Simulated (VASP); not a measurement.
Input of a VASP 6.6.1 run:

The input POSCAR:

```
CuI
1.0
    4.3100000000      0.0000000000      0.0000000000
   -2.1550000000      3.7325694903      0.0000000000
    0.0000000000      0.0000000000      7.0900000000
I Cu
2 2
Direct
    0.6666666667      0.3333333333      0.8850000000
    0.3333333333      0.6666666667      0.3850000000
    0.6666666667      0.3333333333      0.5000000000
    0.3333333333      0.6666666667      0.0000000000
```

Contents of INCAR.step1:

```
PREC     = Accurate       # precision mode
ENCUT    = 450            # plane-wave cutoff, eV
EDIFF    = 1E-8           # SCF threshold, eV
ISMEAR   = 0              # smearing method
SIGMA    = 0.01           # smearing width, eV
LREAL    = F              # projectors in reciprocal space
LASPH    = T              # aspherical terms in the spheres
NELM     = 80             # most SCF steps
ALGO     = Normal         # electronic algorithm
LWAVE    = T              # write WAVECAR
LCHARG   = F              # write CHGCAR
GGA      = PE             # functional
```

The input INCAR.step2:

```
PREC     = Accurate       # precision mode
ENCUT    = 450            # plane-wave cutoff, eV
EDIFF    = 1E-8           # SCF threshold, eV
ISMEAR   = 0              # smearing method
SIGMA    = 0.01           # smearing width, eV
LREAL    = F              # projectors in reciprocal space
LASPH    = T              # aspherical terms in the spheres
NELM     = 1              # most SCF steps
ALGO     = Exact          # electronic algorithm
LWAVE    = T              # write WAVECAR
LCHARG   = F              # write CHGCAR
GGA      = PE             # functional
NBANDS   = 401            # bands
LOPTICS  = T              # frequency-dependent dielectric function
ISTART   = 1
```

INCAR.step3

```
PREC     = Accurate       # precision mode
ENCUT    = 450            # plane-wave cutoff, eV
EDIFF    = 1E-8           # SCF threshold, eV
ISMEAR   = 0              # smearing method
SIGMA    = 0.01           # smearing width, eV
LREAL    = F              # projectors in reciprocal space
LASPH    = T              # aspherical terms in the spheres
ALGO     = EVGW0          # electronic algorithm
LWAVE    = F              # write WAVECAR
LCHARG   = F              # write CHGCAR
GGA      = PE             # functional
NELMGW   = 1            
NBANDS   = 401            # bands
ENCUTGW  = 100            # cutoff of the response function
NOMEGA   = 48             # frequency points
PRECFOCK = Fast         
ISTART   = 1            
NBANDSGW = 26
```

Contents of KPOINTS:

```
regular mesh
0
Gamma
  4 4 2
```

Potentials or basis: VASP PAW PBE potentials, release 64 (I_GW, Cu_GW).

Launch:

```console
$ cat potpaw_PBE.64/I_GW/POTCAR potpaw_PBE.64/Cu_GW/POTCAR > POTCAR
$ cp INCAR.step1 INCAR
$ mpirun -np 1 vasp_std > vasp.out
$ cp INCAR.step2 INCAR
$ mpirun -np 1 vasp_std > vasp.out
$ cp INCAR.step3 INCAR
$ mpirun -np 1 vasp_std > vasp.out
```

Problem. What does it give for the quasiparticle gap?

Solution. 2.20 eV.

Problem. Estimate the least direct quasiparticle gap.

Solution. 2.20 eV.

Problem. What does it give for the band gap on the k mesh, mean-field level?

Solution. 1.09 eV, direct.

Caveat: the k mesh is coarse (spacing up to 0.44 Å⁻¹), so the values aren't converged; bands, screening cutoff and mesh are small and nothing is extrapolated, so the quasiparticle values aren't converged; spin-orbit coupling is left out, which moves the levels of the heavy elements.

The VASP run behind this (4 atoms in its input) took 8.5 min of wall time on one MPI rank of Intel Xeon 6975P-C (Granite Rapids). The host was shared with other jobs.
